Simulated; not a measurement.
Which element?

Cell vectors (Å):

```
 3.7991  0.0000  0.0000
-1.8995  3.2901  0.0000
 0.0000  0.0000  5.9892
```

| atom | a | b | c |
| --- | --- | --- | --- |
| Lu | 0.3333 | 0.6667 | 0.0053 |
| Cu | 0.6667 | 0.3333 | 0.3925 |
| X | 0.6667 | 0.3333 | 0.7708 |
| X | 0.0000 | 0.0000 | 0.2744 |

Theory: PBEsol, all-electron LAPW, scalar-relativistic. k mesh 8×8×4, fine mesh 10×10×6, fixed occupations, lines of 0.15 eV.

Independent-particle optical response of a crystal from Kohn-Sham bands on the fine mesh, no local fields or excitons; Cartesian axes as in the cell vectors.

| Item | Value |
| --- | --- |
| Fine mesh | 10, 10, 6 |
| Line width | 0.15 eV |
| Further gaussian width | 0.3 eV |

```
photon energy (eV)  dielectric imag xx
               0.8                   0
               1.6                0.88
               2.4                 9.6
               3.2                8.08
                 4                 7.6
               4.8                8.67
               5.6                7.94
               6.4                7.94
               7.2                 6.9
                 8                6.62
               8.8                5.69
               9.6                4.02
              10.4                 2.9
              11.2                2.27
                12                1.91
              12.8                1.74
              13.6                1.49
              14.4                1.11
              15.2                   1
                16                0.82
              16.8                0.66
              17.6                0.57
              18.4                0.39
              19.2                0.34
                20                0.28
              20.8                0.24
              21.6                0.22
              22.4                 0.2
              23.2                0.18
                24                0.16
              24.8                0.14
```

Task: All X atoms are one element. Which one was computed?

Result: S; the crystal is LuCuS2 (P3m1, a database entry that needn't be its stable phase).

Known limits: semilocal gaps are low, and what follows the gap (onsets, screening, light masses) shifts with it; filled d bands lie too high at this level, so their transitions start too early; the k mesh misses the point K, so gaps read on it can be too wide; spectra summed at the mesh points alone; no spin-orbit coupling on heavy atoms.

Time and hardware: the PBEsol band structure behind this (4 atoms in its input) took 2.2 min (wall time) on 2 threads of Intel Xeon Platinum 8259CL (Skylake/Cascade Lake), with a peak memory of 0.82 GiB. Command: `dft run input.yaml --threads 2 --pin off --max-ram 6144MiB --backend cpu --events-out ev --progress --plain --runs-dir out`. The host was shared, and the program was a development build.
